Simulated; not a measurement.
# ZnS with Ca replacing Zn: Gradients around a point defect

Defect: Ca replacing Zn, neutral cell, 32 atoms; a supercell of ZnS (space group P6_3mc) built from a COD entry, with the ions relaxed around the defect (PBE).

Space group P3m1 (No. 156); a = 7.6454, c = 12.5200 Å, γ = 120.00°.

```
site  Wyckoff  site symmetry       x       y       z
 Zn1       3d            .m.  0.8322  0.6644  0.9940
 Zn3       1b            3m.  0.3333  0.6667  0.0004
 Zn5       3d            .m.  0.8288  0.6576  0.5057
 Zn7       1b            3m.  0.3333  0.6667  0.4982
  Ca       1a            3m.  0.0000  0.0000  0.2633
Zn10       3d            .m.  0.9976  0.4988  0.2475
Zn13       3d            .m.  0.1674  0.8326  0.7492
Zn16       1c            3m.  0.6667  0.3333  0.7511
 S17       3d            .m.  0.8228  0.6456  0.1780
 S19       1b            3m.  0.3333  0.6667  0.1878
 S21       3d            .m.  0.8318  0.6636  0.6909
 S23       1b            3m.  0.3333  0.6667  0.6847
 S25       1a            3m.  0.0000  0.0000  0.4694
 S26       3d            .m.  0.9991  0.4995  0.4358
 S29       3d            .m.  0.1674  0.8326  0.9360
 S32       1c            3m.  0.6667  0.3333  0.9339
```

One atom of each set is listed.

Level of theory: DFT, PBE, plane waves and PAW, scalar-relativistic, 420 eV cutoff, Γ-centred 3×3×2 k-points, Fermi–Dirac smearing 0.01 eV.

C_Q = eQV_zz/h, which is 24.18 MHz for Q = 1 b and V_zz = 10²¹ V/m²; η = (V_xx − V_yy)/V_zz.

Moments used: Q(43Ca) = -40.80 mb; Q(33S) = -69.40 mb; Q(67Zn) = 122.0 mb.

The last gradient column comes from a run on the pure host: its own cell of 8 atoms at the same lattice, PBE, 10×10×3 k-points, ions relaxed with PBE. Small differences can come from the two k-meshes.

Task: What gradients do the nuclei at and around the defect feel?

Result: The run is not spin-polarised.

```tsv
site	atoms alike	distance (Å)	V_zz (10²¹ V/m²)	η	C_Q (MHz)	V_zz (η) in the pure host
Ca	1	0.00	-1.79	0.00	1.77	Zn -0.007 (0.00)
S17	3	2.58	-9.16	0.03	15.4	0.11 (0.00)
S25	1	2.58	-10.05	0.00	16.9	0.18 (0.00)
Zn5	3	3.79	-1.33	0.17	-3.91	0.15 (0.00)
Zn10	3	3.83	1.41	0.78	4.16	-0.007 (0.00)
Zn1	3	4.04	-0.57	0.22	-1.68	0.15 (0.00)
S26	3	4.39	0.81	0.15	-1.36	0.18 (0.00)
S19	1	4.51	0.12	0.00	-0.199	0.11 (0.00)
S29	3	4.66	-0.23	0.85	0.390	0.18 (0.00)
S23	1	6.88	0.32	0.00	-0.544	0.11 (0.00)
Zn16	1	7.54	-0.70	0.00	-2.06	-0.007 (0.00)
```

The nearest sites are listed, then the nearest (where missing) and the farthest of each element: 11 of 16 sites, with |V_zz| up to 1.34 on the others.

Against the pure host, among the host's own atoms, the gradient tensor moves most on S25 at 2.58 Å, by 10.23 along its most changed direction (V_zz from 0.18 to -10.05); on Zn16, the farthest listed (7.54 Å), it moves by 0.69. On S17, Zn1 and S29 the largest value lies along another axis than in the host, so the two V_zz can't be compared directly. On S25 the defect's part outweighs the host's, and V_zz turns sign along the same axis.

The impurity has 4 S at 2.58 Å.

The defect repeats with the cell of 32 atoms, so it feels its images. Zn10, S26, S19, S23 and Zn16 lie about as near to a second image as to the first, so V_zz and η there (zeros too) aren't those beside a lone defect. The relaxation keeps the site symmetry 3m of the start, so the impurity can move only along its axis; a start off the site could end lower.

The relaxation (5 steps) took 6.5 min of wall time (6.5 min of CPU time) and 1.4 GiB at its peak, on 1 thread of Arm Neoverse V1 (aarch64; 8 cores open to the job, memory cap 3.0 GiB, no GPU), a shared host with a load of 0.6 a core.
